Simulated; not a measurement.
Space group I4/mmm (No. 139). a = 3.937 Å, b = 3.937 Å, c = 9.600 Å, α = 90.00°, β = 90.00°, γ = 90.00°
```json
{"atom": "Ca", "site": "2a", "symmetry": "4/mmm", "x": "0.0000", "y": "0.0000", "z": "0.0000"}
{"atom": "Si", "site": "4e", "symmetry": "4mm", "x": "0.0000", "y": "0.0000", "z": "0.3701"}
{"atom": "Ni", "site": "4d", "symmetry": "-4m2", "x": "0.5000", "y": "0.0000", "z": "0.2500"}
```

Equation of state of this CaSi2Ni2 structure (not necessarily the ground state), with shape and atoms relaxed at each volume where symmetry leaves them free. It has no gap at any of these volumes. All numbers below come from an electronic-structure code, DFT PBEsol, scalar-relativistic, plane waves, PAW.

Plane waves to 420 eV, a k mesh through Γ of 12×12×12 on the computed 5-atom cell and Gaussian smearing (0.10 eV); no spin polarisation.

```
V (Å³/atom) E − E(largest V) (meV/atom) P (GPa)
     13.989                         4.37     8.38
     14.436                       -12.47     3.84
     14.882                       -17.63     0.00
     15.329                       -12.93    -3.22
     15.775                         0.00    -5.89
```

Q: Fit a third-order Birch–Murnaghan equation to E(V).

A: V0 = 14.88 Å³/atom, B0 = 117 GPa, B0' = 4.8.

Wall time of the runs with 5 atoms in the input, where recorded: PBEsol fixed-volume relaxation (4 runs), 1.9 to 2.2 min each; PBEsol cell relaxation, 3.1 min. They ran on one thread of Arm Neoverse V1. The times give a sense of scale, and aren't a controlled comparison. The hosts were shared with other jobs. The program was a development build.
